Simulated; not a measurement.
Write the native input for the program that does the following.

| Quantity | Value |
| --- | --- |
| Task | single point |
| Functional | PBE |
| Potentials or basis | built-in PAW |
| Cutoff | 420 eV (not typed: the program's choice for these potentials) |
| k mesh | 9 × 9 × 9 |
| Occupations | fermi-dirac, width 0.05 eV |
| Spin | no spin polarisation |

The system is CeO2.

```
Ce O
1.0
     0.00000    2.70365    2.70365
     2.70365    0.00000    2.70365
     2.70365    2.70365    0.00000
Ce O
1 2
Direct
  0.00000 0.00000 0.00000
  0.75000 0.75000 0.75000
  0.25000 0.25000 0.25000
```

One way to write it, as run:

input.yaml

```yaml
crystal:
  lattice:
    - [0.0, 2.70365, 2.70365]
    - [2.70365, 0.0, 2.70365]
    - [2.70365, 2.70365, 0.0]
  atoms:
    - { symbol: Ce, position: [0.0, 0.0, 0.0] }
    - { symbol: O, position: [0.75, 0.75, 0.75] }
    - { symbol: O, position: [0.25, 0.25, 0.25] }
hamiltonian:
  xc: pbe
  pseudopotentials: { kind: paw }
kpoints:
  mp_grid: { grid: [9, 9, 9] }
scf:
  occupations: { method: fermi_dirac, width: 0.05 }
output:
  forces: true
  stress: true
  eigenvalues: true
```

Potentials or basis: built-in PAW.

The run is started by

```bash
$ dft run input.yaml --threads 2 --pin off --max-ram 5632MiB --backend cpu --events-out ev --progress --plain --runs-dir out
```

Results of the run:

* Pressure: 5.9 GPa
* Band gap on the k mesh: 2.06 eV, indirect (least direct gap 2.12 eV)

Caveat: odd divisions of the mesh miss points on the zone boundary, where band edges often lie, so the gap on the mesh can be too wide; the pressure holds a Pulay correction of +0.6 GPa for the finite cutoff; spin-orbit coupling is left out, which moves the levels of the heavy elements; without U or exact exchange the f levels are misplaced, which can shift volumes.

Wall time 1.2 s on 2 threads of Arm Neoverse V1, on a shared host, peak memory 0.32 GiB.
